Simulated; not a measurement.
A plane-wave DFT run (scalar-relativistic PAW potentials unless the input names others): input and command.

```yaml
crystal:
  lattice:
    - [1.6092144556, -2.7872411973, 0.0]
    - [0.0, 0.0, -5.2430304416]
    - [10.4598939611, 4.1808617961, 0.0]
  atoms:
    - { symbol: Ga, position: [0.0833333334, 0.000868313, 0.8333333333] }
    - { symbol: Ga, position: [0.9583333334, 0.000868313, 0.0833333333] }
    - { symbol: Ga, position: [0.3333333334, 0.000868313, 0.3333333333] }
    - { symbol: Ga, position: [-0.2916666666, 0.000868313, 0.5833333333] }
    - { symbol: Ga, position: [0.5416666667, 0.500868313, 0.9166666667] }
    - { symbol: Ga, position: [0.4166666667, 0.500868313, 0.1666666667] }
    - { symbol: Ga, position: [0.7916666667, 0.500868313, 0.4166666667] }
    - { symbol: Ga, position: [0.1666666667, 0.500868313, 0.6666666667] }
    - { symbol: "N", position: [0.0833333334, 0.624131687, 0.8333333333] }
    - { symbol: "N", position: [0.9583333334, 0.624131687, 0.0833333333] }
    - { symbol: "N", position: [0.3333333334, 0.624131687, 0.3333333333] }
    - { symbol: "N", position: [-0.2916666666, 0.624131687, 0.5833333333] }
    - { symbol: "N", position: [0.5416666667, 0.124131687, 0.9166666667] }
    - { symbol: "N", position: [0.4166666667, 0.124131687, 0.1666666667] }
    - { symbol: "N", position: [0.7916666667, 0.124131687, 0.4166666667] }
    - { symbol: "N", position: [0.1666666667, 0.124131687, 0.6666666667] }
basis:
  ecutwfc: 420
kpoints:
  mp_grid: { grid: [8, 5, 3] }
hamiltonian:
  xc: pbe
scf:
  occupations: { method: gaussian, width: 0.05 }
  mixing: { preconditioner: none }
  initial_density: { chi_scale: 0.0 }
  eigensolver: { kind: davidson }
output:
  forces: true
  eigenvalues: true
  stress: true
```

```bash
dft run input.yaml --threads 2 --pin off --max-ram 5120MiB --backend cpu --events-out ev --progress --plain --runs-dir out
```

Abridged log:
```
Warning: crystal.symmetry: narrowed to the stabiliser of the k-point mesh — unitary ops 4 → 2; excluded 2 operations that carry a point of the 8×5×3 mesh (shift [0, 0, 0]) off the mesh (the run samples exactly the mesh kpoints.mp_grid names, as under crystal.symmetry.detect: false, and its converged state has the mesh's symmetry, not the crystal's; ε∞, the Born charges and the force constants of a linear response (`dielectric:` by the response, `phonons.method: dfpt`) are averaged over those of the crystal's operations that the state keeps within a tolerance, where `mesh_tensors`, `unaveraged_ ...
Basis set: ecut = 420 eV, 3709 PW (Γ), exchange–correlation on 48×72×160 points (8 copies of the dense FFT grid, shifted against one another)
Bands: 88, of which v1, the nominal top of the filled ones, is band 72 counted from 1 (71 counted from 0)
Symmetry: 2 space group operations
k-points: 39 of 120 (time reversal used)
SCF iter   1: F=—  HF=-33355.125383 eV  |F-HF|=—  |Δ(HF+E_count)|=         —  Δρ=1.58e-1  dr2=5.57e1  ethr=1.00e-1  ⟨swp⟩=4.6  Hψ=9185  notcnv=0
SCF iter   2: F=—  HF=-33345.120791 eV  |F-HF|=—  |Δ(HF+E_count)|=    1.00e1  Δρ=1.04e-1  dr2=1.55e1  ethr=3.87e-2  ⟨swp⟩=5.3  Hψ=9422  notcnv=0  defer=7
SCF iter   3: F=—  HF=-33340.788275 eV  |F-HF|=—  |Δ(HF+E_count)|=    4.33e0  Δρ=2.77e-2  dr2=5.92e-1  ethr=4.37e-4  ⟨swp⟩=3.4  Hψ=14586  notcnv=0  defer=8
automatic band count: iteration 3 solves 81 bands in place of 88: the levels show a gap, and the empty bands left out lie too high to hold charge; the band table lists the bands solved (type scf.n_extra_bands for more)
SCF iter   4: F=—  HF=-33340.901159 eV  |F-HF|=—  |Δ(HF+E_count)|=   1.13e-1  Δρ=1.48e-2  dr2=4.98e-1  ethr=4.11e-4  ⟨swp⟩=6.1  Hψ=8449  notcnv=0  defer=17
SCF iter   5: F=—  HF=-33340.790801 eV  |F-HF|=—  |Δ(HF+E_count)|=   1.10e-1  Δρ=5.34e-3  dr2=5.68e-2  ethr=3.46e-4  ⟨swp⟩=5.5  Hψ=8193  notcnv=0  defer=11
SCF iter   6: F=—  HF=-33340.780162 eV  |F-HF|=—  |Δ(HF+E_count)|=   1.06e-2  Δρ=1.32e-3  dr2=2.35e-3  ethr=3.95e-5  ⟨swp⟩=5.6  Hψ=8049  notcnv=0  defer=17
SCF iter   7: F=—  HF=-33340.779685 eV  |F-HF|=—  |Δ(HF+E_count)|=   4.77e-4  Δρ=5.08e-4  dr2=6.42e-4  ethr=1.64e-6  ⟨swp⟩=4.2  Hψ=8607  notcnv=0  defer=2
SCF iter   8: F=—  HF=-33340.779669 eV  |F-HF|=—  |Δ(HF+E_count)|=   1.58e-5  Δρ=3.81e-4  dr2=3.06e-4  ethr=4.46e-7  ⟨swp⟩=4.1  Hψ=7254  notcnv=0  defer=1
SCF iter   9: F=—  HF=-33340.779656 eV  |F-HF|=—  |Δ(HF+E_count)|=   1.31e-5  Δρ=1.66e-4  dr2=3.04e-5  ethr=2.12e-7  ⟨swp⟩=3.0  Hψ=6429  notcnv=0  defer=1
SCF iter  10: F=—  HF=-33340.779733 eV  |F-HF|=—  |Δ(HF+E_count)|=   7.65e-5  Δρ=3.21e-5  dr2=9.07e-7  ethr=2.11e-8  ⟨swp⟩=4.0  Hψ=7367  notcnv=0
SCF iter  11: F=—  HF=-33340.779733 eV  |F-HF|=—  |Δ(HF+E_count)|=   3.20e-7  Δρ=1.57e-5  dr2=4.02e-7  ethr=6.30e-10  ⟨swp⟩=4.0  Hψ=9887  notcnv=0
SCF iter  12: F=—  HF=-33340.779733 eV  |F-HF|=—  |Δ(HF+E_count)|=   6.05e-8  Δρ=8.11e-6  dr2=1.11e-7  ethr=2.79e-10  ⟨swp⟩=4.0  Hψ=7210  notcnv=0
SCF iter  13: F=-33340.779733 eV  HF=-33340.779733 eV  |F-HF|=2.83e-8  |Δ(HF+E_count)|=   1.54e-9  Δρ=4.39e-6  dr2=3.27e-8  ethr=7.72e-11  ⟨swp⟩=4.0  Hψ=7884  notcnv=0
SCF 1 converged in 13 iterations: F = -33340.779733 eV  dr2 = 3.27e-8
  Residual-converged pass: ⟨swp⟩=3.0  Hψ=7029  notcnv=0  max |occ|·‖R‖ = 6.2e-6 eV (tolerance 6.7e-6 eV) dr2=3.42e-8  dr2_onsite=8.02e-9  max |Δocc| = 7.0e-44
SCF converged after 13 iterations
Free energy (F): -33340.779733 eV
Harris-Foulkes:  -33340.779733 eV  (|F-HF|=2.83e-8)
Internal energy: -33340.779733 eV  (E = F + TS)
E sigma→0 (E₀):  -33340.779733 eV
Fermi energy:    10.065759 eV
--- Forces (eV/Å), atoms counted from 1 ---
  atom   1  Ga    -0.56386596    -0.32554508     0.04595795
  atom   2  Ga     0.24892266     0.14370982     0.33498690
  atom   3  Ga     0.10437022     0.06025552     0.02021987
  atom   4  Ga     0.02060543     0.01189211    -0.01114941
  atom   5  Ga    -0.24892266    -0.14370982     0.33498690
  atom   6  Ga     0.56386596     0.32554508     0.04595795
  atom   7  Ga    -0.02060543    -0.01189211    -0.01114941
  atom   8  Ga    -0.10437022    -0.06025552     0.02021987
  atom   9  N     -0.42140710    -0.24333230    -0.15928597
  atom  10  N     -0.25672405    -0.14821993    -0.23377625
  atom  11  N      0.09306231     0.05370639    -0.00377543
  atom  12  N      0.00777589     0.00446614     0.00683071
  atom  13  N      0.25672405     0.14821993    -0.23377625
  atom  14  N      0.42140710     0.24333230    -0.15928597
  atom  15  N     -0.00777589    -0.00446614     0.00683071
  atom  16  N     -0.09306231    -0.05370639    -0.00377543
--- Stress (GPa, compression-positive) ---
        2.252253       4.724758       0.000000
        4.724758      -3.203798       0.000000
        0.000000       0.000000      -2.048391
  P = ⅓ Tr σ = -1.0000 GPa (-10.000 kbar)
```

Apart from outputs and empty bands, the input differs from a reference run on usual settings in scf.mixing.preconditioner: not typed → "none"; scf.initial_density.chi_scale: not typed → 0.0; scf.eigensolver.kind: not typed → "davidson". The reference, at the same geometry (not necessarily relaxed), gave pressure -1.00 GPa, largest force 0.653 eV/Å, gap on the mesh 0.93 eV. This run converged in 13 SCF iterations (reference: 7) with an energy at zero smearing within 0.01 meV/atom of the reference's, pressure -1.00 GPa, largest force 0.653 eV/Å, gap on the mesh 0.93 eV.

It took 110 s on 2 threads of Arm Neoverse V1, on a shared host, peak memory 0.66 GiB.